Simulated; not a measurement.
# CaAsH5O6 — Ca-43 NMR of the central transition

Cell: a computed structure from the Materials Project (it need not be an observed phase).

Space group Cc (No. 9); a = 6.7076, b = 15.4369, c = 6.0683 Å, β = 121.00°.

| site | Wyckoff | site symmetry | x | y | z |
| --- | --- | --- | --- | --- | --- |
| Ca | 4a | 1 | 0.4918 | 0.6724 | 0.2530 |
| H3 | 4a | 1 | 0.2024 | 0.1672 | 0.8516 |
| H5 | 4a | 1 | 0.7450 | 0.0103 | 0.9042 |
| H7 | 4a | 1 | 0.7569 | 0.0858 | 0.7331 |
| H9 | 4a | 1 | 0.2245 | 0.9899 | 0.4828 |
| H11 | 4a | 1 | 0.3888 | 0.0669 | 0.6412 |
| As | 4a | 1 | 0.5124 | 0.1755 | 0.2695 |
| O15 | 4a | 1 | 0.2325 | 0.0537 | 0.4961 |
| O16 | 4a | 1 | 0.7473 | 0.9253 | 0.3896 |
| O19 | 4a | 1 | 0.2649 | 0.1254 | 0.0033 |
| O21 | 4a | 1 | 0.3980 | 0.2215 | 0.4342 |
| O23 | 4a | 1 | 0.7263 | 0.1008 | 0.4283 |
| O25 | 4a | 1 | 0.6247 | 0.2506 | 0.1515 |

One atom of each set is listed; the run and its k-mesh use a cell of 26 atoms with edges of 8.42, 8.42, 6.07 Å.

All values are calculated (DFT, r2SCAN, plane waves and PAW, scalar-relativistic, 500 eV cutoff, Γ-centred 5×5×5 k-points, Fermi–Dirac smearing 0.02 eV), not measured.

Ca-43 has I = 7/2 and Q = -40.80 mb (Pyykkö 2018); at 14.1 T its Larmor frequency is ν₀ = 40.5 MHz. Only the quadrupole interaction is simulated: positions count from each site's isotropic chemical shift, and J coupling is left out, as are shift anisotropy and dipolar coupling, which fast spinning averages.

(1) Simulate the second-order pattern (fast magic-angle spinning, Gaussian broadening 0.03 kHz) of site Ca (8 O at 2.36–3.01 Å).

Answers

(1) The calculation gives C_Q = 1.86 MHz and η = 0.90, so ν_Q = 0.133 MHz and the centre of gravity lies at -6.84 ppm (-0.277 kHz).

```json
{"offset (kHz)": "-0.6484", "height": "0"}
{"offset (kHz)": "-0.6187", "height": "4"}
{"offset (kHz)": "-0.5891", "height": "13"}
{"offset (kHz)": "-0.5594", "height": "18"}
{"offset (kHz)": "-0.5298", "height": "19"}
{"offset (kHz)": "-0.5002", "height": "21"}
{"offset (kHz)": "-0.4705", "height": "22"}
{"offset (kHz)": "-0.4409", "height": "24"}
{"offset (kHz)": "-0.4112", "height": "26"}
{"offset (kHz)": "-0.3816", "height": "30"}
{"offset (kHz)": "-0.3519", "height": "50"}
{"offset (kHz)": "-0.3223", "height": "91"}
{"offset (kHz)": "-0.2926", "height": "100"}
{"offset (kHz)": "-0.2630", "height": "79"}
{"offset (kHz)": "-0.2334", "height": "58"}
{"offset (kHz)": "-0.2037", "height": "48"}
{"offset (kHz)": "-0.1741", "height": "42"}
{"offset (kHz)": "-0.1444", "height": "38"}
{"offset (kHz)": "-0.1148", "height": "35"}
{"offset (kHz)": "-0.0851", "height": "32"}
{"offset (kHz)": "-0.0555", "height": "30"}
{"offset (kHz)": "-0.0259", "height": "27"}
{"offset (kHz)": "0.0038", "height": "10"}
{"offset (kHz)": "0.0334", "height": "0"}
```

At this cell the r2SCAN pressure is -5 GPa, so with r2SCAN the cell would shrink if it were relaxed. The entry's cell may itself be off. The largest force is 1.1 eV/Å, so the atoms aren't at the calculated equilibrium and relaxing them would move these values.

Hardware: 1 thread of Arm Neoverse V1 (aarch64; 8 cores open to the job, memory cap 2.5 GiB, no GPU), a shared host with a load of 0.5 a core. Wall time 6.7 min, CPU time 6.7 min, peak memory 1.6 GiB.
